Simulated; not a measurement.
# CsCaF3: Yb on a Ca site

Level of theory: PBE+U (Yb 3 eV), collinear spin where a state has unpaired electrons to hold, scalar-relativistic; plane waves to 420 eV (PAW set soft_2), k-mesh 2×2×2 shifted by half a step. The host itself was relaxed with PBE.

The relaxed host crystal (Kohn–Sham gap 6.93 eV over the whole zone):

```
Cs Ca F
1.0
     4.57903    0.00000    0.00000
     0.00000    4.57903    0.00000
     0.00000    0.00000    4.57903
Cs Ca F
1 1 3
Direct
  0.00000 0.00000 0.00000
  0.50000 0.50000 0.50000
  0.00000 0.50000 0.50000
  0.50000 0.00000 0.50000
  0.50000 0.50000 0.00000
```

Supercell of 20 atoms, rows of the matrix [[-1,1,1],[1,-1,1],[1,1,-1]] times the cell vectors; Yb on a Ca site at (0.500, 0.500, 0.500) in fractions of the cell above. Atoms are relaxed at the host's cell; charged cells sit in a uniform background. The cell loses 1 of its 4 Ca, so this is a heavily doped crystal.

Question: How does the lattice relax around the defect, and where do the electrons go?

Answer: Distances from the Yb atom (Å), by shell of the perfect crystal:

```
shell  perfect crystal  charge +1  charge 0
  6 F             2.29       2.18      2.32
```

| charge | moment of the cell (μB) | moment on Yb (μB) | 4f electrons on Yb | gap of the cell on the mesh (eV) | carriers |
| --- | --- | --- | --- | --- | --- |
| +1 | 1.00 | 0.96 | 13.0 | 1.96 | none in the bands |
| 0 | 0.00 | 0.00 | – | 1.92 | none in the bands |

On this mesh the host's own supercell has a gap of 7.73 eV.

Question: What do these numbers say about the valence and the carriers?

Answer: The moment on Yb matches Yb3+ (4f13) at charge +1 and Yb2+ (4f14) at charge 0.

No formation energy is given, since the elements' reference energies were found without the U used here.

Caveats: at charge +1: open f or d shells may hold a state above the lowest; semilocal functionals make gaps too small, which shifts levels too; small supercell, so energies and levels can be off by tenths of an eV; the atoms kept the symmetry of the start, so a distorted state could lie lower.

The extra electron of the neutral cell settles in the Yb 4f shell rather than in the conduction band, so the change of charge is a change of valence, Yb3+ to Yb2+. The fluoride shell records it: Yb–F is 2.18 Å in the positive cell and 2.32 Å in the neutral one, either side of the host's 2.29 Å. Trivalent Yb is smaller than Ca2+ and attracts fluoride more strongly, whereas Yb2+ is close to Ca2+ in size and fits the site with little strain.

The neutral cell's gap of 1.92 eV probably separates the filled 4f shell from the conduction band. Yb2+ in fluorides normally absorbs in the ultraviolet, so this gap looks too small even as a rough guide to excitation; the modest U probably leaves the occupied 4f states too high. The gap in the positive cell has a different origin, since it must end at or below the empty 4f state, and its similar size is no sign of a common transition. The spin moment of Yb3+ leaves out the large orbital part expected of a 4f13 ion.

Run times: 6 of the runs behind this needed 1.3 to 10 s of wall time each (median 3.9 s), on 8 threads of Arm Neoverse V2. Of these: PBE single point (20 atoms), 1.4 s; PBE cell relaxation (5 atoms), 2.5 s; PBE+U relaxation (2 runs, 20 atoms), 5.3 to 8.8 s each; PBE phonon run, 10 s. Launch command: `dft run input.yaml --threads 8 --pin off --max-ram 14336MiB --backend cpu --events-out ev --progress --plain --runs-dir out`. The times give a sense of scale, and aren't a controlled comparison. The machines were shared, so the times are rough. The program was a development build.
